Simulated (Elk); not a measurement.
Here is an Elk 11.2.3 (patched build) calculation.

run.py

```python
from ase.io import read
from dftd3.ase import DFTD3
from dftd4.ase import DFTD4
from ase.calculators.elk import ELK, ElkProfile

atoms = read("POSCAR", format="vasp")
params = {
    'tasks': [[0]],
    'xctype': 22,
    'ngridk': [10, 10, 10],
    'rgkmax': 10.0,
    'gmaxvr': 20.0,
    'lmaxapw': 10,
    'lmaxo': 8,
    'nrmtscf': 1.5,
    'nxlo': 2,
    'lorbcnd': True,
    'nempty': 8,
    'epspot': 1e-06,
    'epsengy': 1e-05,
    'maxscl': 120,
    'stype': 3,
    'swidth': 0.001837466,
    'tforce': True,
}
atoms.calc = ELK(profile=ElkProfile(command="elk", sppath="./"), directory=".", **params)
print("forces (eV/A)")
print(atoms.get_forces().round(5))
print("energy (eV)", atoms.get_potential_energy())
for name, calc in [('D3', DFTD3(method='pbesol', damping='d3zero')), ('D3(BJ)', DFTD3(method='pbesol', damping='d3bj')), ('D4', DFTD4(method='pbesol'))]:
    copy = atoms.copy()
    copy.calc = calc
    print("dispersion", name, "energy (eV)", copy.get_potential_energy())
print("Fermi level (eV)", atoms.calc.get_fermi_level())
```

Potentials or basis: APW+lo converged.

The run is started by

```sh
$ OMP_NUM_THREADS=2 python run.py
```

**Question.** Estimate the equilibrium volume.

**Answer.** 5.83 Å³/atom.

**Question.** Estimate the pressure derivative of the bulk modulus.

**Answer.** 3.6.

**Question.** What does it give for the bulk modulus?

**Answer.** 390 GPa.

Energy against volume, from the lowest point:
```csv
volume (Å³/atom),energy (meV/atom)
5.602,11.20
5.721,2.37
5.840,0.00
5.959,3.51
6.078,12.37
6.198,26.10
6.317,44.27
```

**Measured values to compare with.**

“Effect of nanostructuration on compressibility of cubic BN”, 2012, arxiv:1208.3664 quotes, for a bulk crystal of BN at 300 K: bulk modulus 395 ± 2 GPa.

Against the measured bulk modulus of BN, 395 GPa (300 K; quoted in “Effect of nanostructuration on compressibility of cubic BN”, 2012, arxiv:1208.3664), the calculated 390 GPa is off by -1.2 %. The fit is for a static lattice scaled at fixed shape and fixed fractional positions.

The PBEsol+D3 equation of state behind this (2 atoms in its input) took 18 min (wall time) on 2 threads of Intel Xeon Platinum 8488C (Sapphire Rapids). The host was shared, so the time is rough.
